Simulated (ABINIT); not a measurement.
The system is ZrO2.

```
Zr O
1.0
     0.00000    2.54507    2.54507
     2.54507    0.00000    2.54507
     2.54507    2.54507    0.00000
Zr O
1 2
Direct
  0.00000 0.00000 0.00000
  0.75000 0.75000 0.75000
  0.25000 0.25000 0.25000
```

Measurements of this composition are mostly on another form, of space group No. 14.

Base run:

```yaml
Program: ABINIT 10.8.3 (patched build)
Functional: SOGGA
Potentials_or_basis: JTH PAW PBE v2.0
Cutoff: 626 eV
k_mesh: 9 × 9 × 9
Occupations: fermi-dirac, width 0.05 eV
Spin: no spin polarisation
```

Its results: band gap on the k mesh 3.32 eV, indirect (least direct gap 3.81 eV); pressure -5.7 GPa.

Q: The run is repeated on the same cell with these changes: functional from SOGGA to PBEsol; k mesh from 9 × 9 × 9 to 7 × 7 × 7. What comes out?

A: Band gap on the k mesh 3.37 eV, indirect (least direct gap 3.82 eV); pressure -4.3 GPa.

Several settings changed at once, so the effect can't be laid on one alone.

Caveats: the PAW data sets were made with another functional, which shifts forces and pressure a little; an odd mesh through Γ misses points on the zone boundary, where band edges often lie (some runs).

Wall times with 3 atoms in the input: PBEsol single point, 18 s; SOGGA band structure, 61 s. They ran on one thread of Arm Neoverse V2. Launch command: `abinit run.abi > log 2>&1`. This isn't a like-for-like benchmark. The hosts were shared with other jobs, which can slow a run.
